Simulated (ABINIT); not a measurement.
The system is ZrO2.

```
Zr O
1.0
     0.00000    2.54507    2.54507
     2.54507    0.00000    2.54507
     2.54507    2.54507    0.00000
Zr O
1 2
Direct
  0.00000 0.00000 0.00000
  0.75000 0.75000 0.75000
  0.25000 0.25000 0.25000
```

Measurements of this composition are mostly on another form, of space group No. 14.

Base run:

- Program: ABINIT 10.8.3 (patched build)
- Functional: SOGGA
- Potentials or basis: JTH PAW PBE v2.0
- Cutoff: 626 eV
- k mesh: 9 × 9 × 9
- Occupations: fermi-dirac, width 0.05 eV
- Spin: no spin polarisation

Its results: band gap on the k mesh 3.32 eV, indirect (least direct gap 3.81 eV); pressure -5.7 GPa.

Task: The run is repeated on the same cell with these changes: functional from SOGGA to PBE; k mesh from 9 × 9 × 9 to 5 × 5 × 5. What comes out?

Result: Band gap on the k mesh 3.55 eV, indirect (least direct gap 3.89 eV); pressure 3.0 GPa.

Several settings changed at once, so the effect can't be laid on one alone.

Caveats: some runs use coarse meshes; the PAW data sets were made with another functional, which shifts forces and pressure a little (some runs); an odd mesh through Γ misses points on the zone boundary, where band edges often lie (some runs).

Wall times with 3 atoms in the input: PBE single point, 8.4 s; SOGGA band structure, 61 s. They ran on one thread of Arm Neoverse V2. Launch command: `abinit run.abi > log 2>&1`. Each time covers all that its run computed. The hosts were shared with other jobs, which can slow a run.
